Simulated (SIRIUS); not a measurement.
## AgI under changes of volume

One of the cells (29.933 Å³/atom); the others are scaled copies at fixed shape and fractional positions:

```xyz
2
Lattice="0.0000 3.1049 3.1049 3.1049 0.0000 3.1049 3.1049 3.1049 0.0000" Properties=species:S:1:pos:R:3 pbc="T T T"
I     3.1049    3.1049    3.1049
Ag    0.0000    0.0000    0.0000
```

Measurements of this composition are mostly on another form, of space group No. 229.

| Item | Value |
| --- | --- |
| Program | SIRIUS 7.10.0 |
| Functional | PBEsol |
| Potentials or basis | PseudoDojo 0.4.1 PBEsol standard (scalar relativistic) |
| Cutoff | 1127 eV |
| Density cutoff | 4507 eV |
| k mesh | 8 × 8 × 8 |
| Occupations | fermi-dirac, width 0.05 eV |
| Spin | no spin polarisation |

```tsv
volume (Å³/atom)	energy over the lowest point (meV/atom)	pressure (GPa)	gap on the mesh (eV)
27.586	0.00	-1.1	0.46
28.173	5.45	-1.9	0.52
28.759	13.65	-2.6	0.58
29.933	?	?	?
30.520	51.30	-4.2	0.73
31.107	67.28	-4.6	0.78
```

Question: What does the run at 29.933 Å³/atom give?

Answer: Energy over the lowest point 36.87 meV/atom; pressure -3.8 GPa; gap on the mesh 0.68 eV.

Worked out: A Birch-Murnaghan fit of order 3 (a polynomial in V^(-2/3)) to the other rows has its minimum at 26.91 Å³/atom, just outside them, with B0 = V·E''(V) = 46 GPa and B' = 5.4. It gives 36.87 meV/atom at 29.933 Å³/atom, against the run's 36.87, and -dE/dV = -3.7 GPa, against -3.8. A straight line through the other rows of the gap, of slope 2.64 eV per unit of ln V, gives 0.68 eV, against the run's 0.68.

Energies are extrapolated to zero smearing.

Caveats: spin-orbit coupling is left out, which moves the levels of the heavy elements.

A mesh can miss the band edges.

Timing: 6 timed runs behind this (PBEsol single point; inputs of 2 atoms) took 67 to 81 s of wall time each (median 74 s), on one thread of Arm Neoverse V1. The hosts were shared with other jobs.
